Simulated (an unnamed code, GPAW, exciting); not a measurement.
# One calculation of TiPd3, 3 ways

```xyz
4
Lattice="3.8200 0.0000 0.0000 0.0000 3.8200 0.0000 0.0000 0.0000 3.8200" Properties=species:S:1:pos:R:3 pbc="T T T"
Pd    1.9100    1.9100    0.0000
Pd    1.9100    0.0000    1.9100
Pd    0.0000    1.9100    1.9100
Ti    0.0000    0.0000    0.0000
```

Alike in all runs: task equation of state; functional PBEsol; k mesh 7 × 7 × 7; occupations fermi-dirac, width 0.05 eV; no spin polarisation; no spin-orbit coupling.

```csv
program and potentials,plane-wave cutoff (eV),notes,equilibrium volume (Å³/atom),bulk modulus (GPa)
"exciting, all-electron LAPW+lo, shipped species files, valence relativity iora*",-,-,14.49,207.8
"unnamed code, all-electron LAPW, scalar-relativistic",-,-,14.46,208.2
"GPAW, PAW data sets generated for this functional",600,-,14.50,207.2
```

The equilibrium volume spans 14.46 (unnamed code, all-electron LAPW, scalar-relativistic) to 14.50 Å³/atom (GPAW, PAW data sets generated for this functional), with all-electron results at 14.46 to 14.49. The bulk modulus spans 207.2 (GPAW, PAW data sets generated for this functional) to 208.2 GPa (unnamed code, all-electron LAPW, scalar-relativistic), with all-electron results at 207.8 to 208.2. For a metal such a mesh isn't converged, which the comparison doesn't need.

Differences between rows come from potentials, basis sets and numerical settings, since the functional is the same but for its coding. Runs on potential files found faulty are left out.

Wall-clock times with 4 atoms in the input, where recorded: PBEsol equation of state in the unnamed code, 83 s on 2 threads of Intel Xeon Platinum 8488C (Sapphire Rapids). The hosts were shared with other jobs. The unnamed code was a development build.
